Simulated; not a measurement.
YbCu4Au

The computed numbers are results of r²SCAN, scalar-relativistic (no spin polarisation) in a plane-wave PAW code at 500 eV, Γ-centred 8×8×8 mesh, 0.05 eV Gaussian smearing. The datasets are the program's generated set soft_2.

```
CELL_PARAMETERS angstrom
0.00000 3.52238 3.52238
3.52238 0.00000 3.52238
3.52238 3.52238 0.00000
ATOMIC_POSITIONS crystal
Au 0.25000 0.25000 0.25000
Cu 0.62431 0.12706 0.62431
Cu 0.62431 0.62431 0.12706
Cu 0.62431 0.62431 0.62431
Cu 0.12706 0.62431 0.62431
Yb 0.00000 0.00000 0.00000
```

The chain of runs began from a structure of the Materials Project database, expanded in volume; all values here are this work's own. Such entries can be computed or ordered models and not known phases.

The run above is the reference. The same cell was run again with other input settings; several of them aren't fit for production, so the rows show the settings' effect and aren't properties of the material.

```tsv
keys changed	outcome	ΔE (meV/atom)	P (GPa)	gap on the mesh (eV)	cell moment (μB)	largest force component (eV/Å)	SCF iterations	rough core-seconds	new warnings
none (reference)	converged	0.0	0.0	metal	–	0.006	–	–	–
hamiltonian.hubbard: {"sites": [{"species": "Cu", "l": "d", "u_eff": 1.0}], "double_counting": "amf"}	converged	–	0.0	metal	–	0.006	15	23	filled band counts differ across k points
hamiltonian.xc: "r2scan" → "revpbe"	converged	–	7.7	metal	–	0.020	10	12	–
scf.algorithm: "direct_min"	converged	0.0	0.0	metal	–	0.006	7	60	–
scf.convergence.dr2_threshold: 1e-08	converged	0.0	0.0	metal	–	0.006	17	20	stress scf threshold loose
```

ΔE is the energy with the smearing extrapolated to zero. It is left out where the change alters the Hamiltonian or the spin treatment. The varied runs start from atomic densities (corrected by the program's trained start where that serves), with the default search for lower states unless a row changes it.

Q: What happens with these changes: scf.occupations.width: 0.05 → null; scf.occupations.method: "gaussian" → "tetrahedron_uncorrected"?

A: outcome converged, ΔE (meV/atom) 8.9, P (GPa) 0.1, gap on the mesh (eV) metal, largest force component (eV/Å) 0.006, SCF iterations 17, rough core-seconds 23, new warnings band table not solved further.

Changing scf.algorithm only steers the path to self-consistency, so the energy stays within 0.5 meV/atom.

3 further runs (cut off, refused for memory, with changed atoms or starts, or in doubt) are left out.

Of the reference: Without a U the 4f levels of Yb lie too near the Fermi level, so their share of the states there, and what hangs on it, is overstated. Spin–orbit coupling, which matters for such heavy elements, is left out. Spin polarisation wasn't allowed in this run, so with an open shell this may not be the ground state.

Hardware used for the timed runs behind this: 4 threads of AMD EPYC 9R45 (Zen 5). The hosts were shared with other jobs. The program was a development build.
